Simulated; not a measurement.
## Stress against strain in CdS

```xyz
2
Lattice="0.0000 2.9430 2.9430 2.9430 0.0000 2.9430 2.9430 2.9430 0.0000" Properties=species:S:1:pos:R:3 pbc="T T T"
Cd    0.0000    0.0000    0.0000
S     4.4144    4.4144    4.4144
```

Atoms are numbered in the order listed.

The cell is the one relaxed in the Materials Project (mp-2469), not relaxed further here; entries there can be hypothetical.

Level of theory: DFT, PBE, all-electron LAPW, scalar-relativistic.

The runs use a Γ-centred 7×7×7 k mesh, Fermi–Dirac smearing of 0.02 eV, basis error target 0.5 meV/atom, no spin polarisation.

The strain is applied along the Cartesian axes of the cell as listed (γ is the engineering shear, twice εxy = εyz = εzx). Fractional coordinates are held (clamped ions).

σ is the change of stress from the unstrained cell, whose pressure is 1.19 GPa (positive in compression); in σ tension is positive, so slopes are stress–strain coefficients at that pressure.

Only quantities that a quadratic follows smoothly over the whole series are listed; rougher ones are left out.

```tsv
γ	σxy (GPa)
-0.0300	-1.61
-0.0200	-1.04
0.0000	0.00
0.0100	0.48
0.0200	0.94
0.0300	1.37
```

Question: Fit the series and read off the stiffness at zero strain.

Answer: Least-squares fits y = p0 + p1 x + p2 x² to the rows give σxy (GPa): p1 = 49.6, p2 = -130. So C44 (clamped ions) = 50 GPa.

Question: One run, at γ = -0.0100, is withheld. Predict its row.

Answer: The fits give -0.51; the run gave -0.51.

Time and hardware: 7 timed runs behind this (inputs of 2 atoms) took 16 to 19 s of wall time each (median 17 s), on one thread of Intel Xeon Platinum 8488C (Sapphire Rapids), where recorded. Launch command of the longest: `dft run input.yaml --threads 1 --pin off --max-ram 3072MiB --backend cpu --events-out ev --progress --plain --runs-dir out`. Some hosts were shared, so the times are rough. The program was a development build.
